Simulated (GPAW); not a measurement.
Here is a GPAW 26.7.0 calculation.

Contents of run.py:

```python
from ase import Atoms
from ase.dft.bandgap import bandgap
from ase.io import write
from ase.units import GPa
from gpaw import GPAW, PW

atoms = Atoms(['Hf', 'Hf', 'S', 'S', 'S', 'S', 'S', 'S'],
              cell=[[5.1340115123, 0.0, 0.0],
                    [0.0, 3.59888445, 0.0],
                    [-1.205881944, 0.0, 9.0894540011]],
              scaled_positions=[[0.71441515, 0.25, 0.34864046],
                                [0.28558485, 0.75, 0.65135954],
                                [0.47284278, 0.75, 0.17804855],
                                [0.52715722, 0.25, 0.82195145],
                                [0.76229764, 0.75, 0.55190101],
                                [0.23770236, 0.25, 0.44809899],
                                [0.12427096, 0.25, 0.82181522],
                                [0.87572904, 0.75, 0.17818478]],
              pbc=True)

calc = GPAW(mode=PW(600),
            xc='MGGA_X_R2SCAN+MGGA_C_R2SCAN',
            kpts={'size': (4, 5, 2), 'gamma': True},
            occupations={'name': 'fermi-dirac', 'width': 0.05},
            nbands=53,
            convergence={'density': 1e-05, 'energy': 1e-05},
            maxiter=150,
            txt='gpaw.txt')
atoms.calc = calc
energy = atoms.get_potential_energy()
forces = atoms.get_forces()
stress = atoms.get_stress()
calc.write('gs.gpw')
write('result.traj', atoms)
print(f'Energy: {energy:.6f} eV')
print('Forces (eV/A):')
print(forces.round(4))
print('Stress (GPa):', (stress / GPa).round(3))
print('Fermi level:', round(calc.get_fermi_level(), 4), 'eV')
print(f'Gap: {bandgap(calc)[0]:.4f} eV, direct: {bandgap(calc, direct=True)[0]:.4f} eV')

path = atoms.cell.bandpath('GYHCEM1AXH1,MDZ,YD', npoints=80, eps=1e-4)
bs_calc = calc.fixed_density(kpts=path, symmetry='off', nbands=83,
                             convergence={'bands': 'CBM+6.0', 'eigenstates': 1e-6}, txt='bands.txt')
bs = bs_calc.band_structure()
bs.write('bs.json')
print(f'Gap on the path: {bandgap(bs_calc)[0]:.4f} eV')
```

Potentials or basis: GPAW PAW data sets (gpaw-data 1.2.1), pw.

Command:

```bash
$ OMP_NUM_THREADS=1 python run.py
```

Q: What does it give for the band gap on the k mesh?

A: 1.47 eV, indirect (least direct gap 1.50 eV).

Q: Predict the largest force.

A: 0.222 eV/Å.

Q: Estimate the pressure.

A: 1.0 GPa.

Q: Predict the band gap along the path.

A: 1.47 eV, indirect (least direct gap 1.50 eV).

Levels at the corners of the path, in eV from the valence-band top:
```tsv
point	band 26	band 27	band 28	band 29	band 30	band 31	band 32	band 33	band 34	band 35
Γ	-0.43	-0.39	-0.27	-0.17	0.00	1.54	2.18	4.09	4.17	4.57
Y	-0.38	-0.34	-0.28	-0.21	-0.03	1.47	2.27	4.07	4.18	4.61
H	-1.63	-0.97	-0.44	-0.24	-0.22	1.84	1.98	2.22	2.31	3.48
C	-1.67	-1.00	-0.52	-0.26	-0.22	1.82	2.00	2.22	2.28	3.52
E	-1.94	-1.60	-1.60	-1.07	-1.07	2.19	2.19	3.98	3.98	4.38
M1	-1.93	-1.59	-1.59	-1.06	-1.06	2.21	2.21	3.94	3.94	4.39
A	-1.88	-1.66	-1.66	-0.98	-0.98	2.18	2.18	3.91	3.91	4.30
X	-1.70	-0.61	-0.22	-0.21	-0.17	1.82	2.01	2.19	2.26	3.50
H1	-1.63	-0.97	-0.44	-0.24	-0.22	1.84	1.98	2.22	2.31	3.48
M	-1.93	-1.59	-1.59	-1.06	-1.06	2.21	2.21	3.94	3.94	4.39
D	-2.00	-1.93	-1.93	-0.78	-0.78	4.05	4.05	4.48	4.48	4.69
Z	-1.95	-1.89	-1.89	-0.78	-0.78	4.03	4.03	4.46	4.46	4.69
Y	-0.38	-0.34	-0.28	-0.21	-0.03	1.47	2.27	4.07	4.18	4.61
D	-2.00	-1.93	-1.93	-0.78	-0.78	4.05	4.05	4.48	4.48	4.69
```

Caveat: the PAW data sets were made with another functional, which shifts forces and pressure a little; spin-orbit coupling is left out, which moves the levels of the heavy elements.

**Experimental background.**

“Insulator-to-superconductor transition in quasi-one-dimensional HfS3 under pressure”, 2021, arxiv:2111.02060 reports, for a bulk crystal of HfS3: band gap 2.45 eV (optical).

Measured gap of HfS3: 2.45 eV (optical; “Insulator-to-superconductor transition in quasi-one-dimensional HfS3 under pressure”, 2021, arxiv:2111.02060). This calculation gives 1.47 eV (-0.98 eV). Spin-orbit coupling on Hf is left out. The value is that of r2SCAN, without temperature or zero-point motion. The cell is a database's relaxed one, not the measured one, which moves gaps too.

Cost: a run of the r2SCAN band structure behind this (8 atoms in its input) needed 30 min of wall time on one thread of AMD EPYC 7R43 (Zen 3). The host was shared with other jobs, which can slow a run.
